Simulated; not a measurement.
Set up this calculation, as the native input.

```yaml
Task: relaxation of cell and atoms
Functional: revPBE
Potentials_or_basis: built-in PAW
Cutoff: "420 eV (not typed: the program's choice for these potentials)"
k_mesh: 8 × 8 × 5
Occupations: fermi-dirac, width 0.05 eV
Spin: collinear spin, ferromagnetic start
Starting_moments: "[0.0, 0.0, 3.0, 3.0] μB"
```

Crystal: FeSb.

```
CELL_PARAMETERS angstrom
4.06000 0.00000 0.00000
-2.03000 3.51606 0.00000
0.00000 0.00000 5.13000
ATOMIC_POSITIONS crystal
Sb 0.66667 0.33333 0.75000
Sb 0.33333 0.66667 0.25000
Fe 0.00000 0.00000 0.50000
Fe 0.00000 0.00000 0.00000
```

These files were run (other wordings do the same):

input.yaml

```yaml
crystal:
  lattice:
    - [4.06, 0.0, 0.0]
    - [-2.03, 3.5160631394, 0.0]
    - [0.0, 0.0, 5.13]
  atoms:
    - { symbol: Sb, position: [0.6666666667, 0.3333333333, 0.75] }
    - { symbol: Sb, position: [0.3333333333, 0.6666666667, 0.25] }
    - { symbol: Fe, position: [0.0, 0.0, 0.5], spin: 3.0 }
    - { symbol: Fe, position: [0.0, 0.0, 0.0], spin: 3.0 }
hamiltonian:
  xc: revpbe
  pseudopotentials: { kind: paw }
magnetization:
  spin_polarized: true
kpoints:
  mp_grid: { grid: [8, 8, 5] }
scf:
  occupations: { method: fermi_dirac, width: 0.05 }
output:
  forces: true
  stress: true
relax:
  f_tol: 0.01
  max_steps: 40
  cell: { stress_tol: 0.05 }
```

Potentials or basis: built-in PAW.

The run is started by

```console
$ dft run input.yaml --threads 2 --pin off --max-ram 5632MiB --backend cpu --events-out ev --progress --plain --runs-dir out
```

Results of the run:

- Relaxed volume: 17.96 Å³/atom
- Relaxed cell: a = 4.061 Å, b = 4.061 Å, c = 5.031 Å, α = 90.00°, β = 90.00°, γ = 120.00°
- Space group after relaxing (to 0.05 Å): P6_3/mmc (No. 194)
- Energy gained by relaxing: 3.7 meV/atom
- Ionic steps: 5
- Pressure after relaxing: 0.0 GPa
- Net moment: 2.87 μB per cell
- Absolute moment: 3.52 μB per cell
- Site moments: Sb -0.07; Fe +1.56 μB

Caveat: the plane-wave basis is chosen anew once the cell has moved, so the energies of steps on either side of that aren't comparable; only a ferromagnetic start was run, and an antiferromagnetic order may lie lower in energy; the PAW data sets come from PBE, with cores solved anew for the run's functional, which leaves a small shift of forces and pressure.

It took 9.5 s on 2 threads of AMD EPYC 9R45 96-Core Processor (Zen 5), with other jobs on the host, peak memory 0.54 GiB.
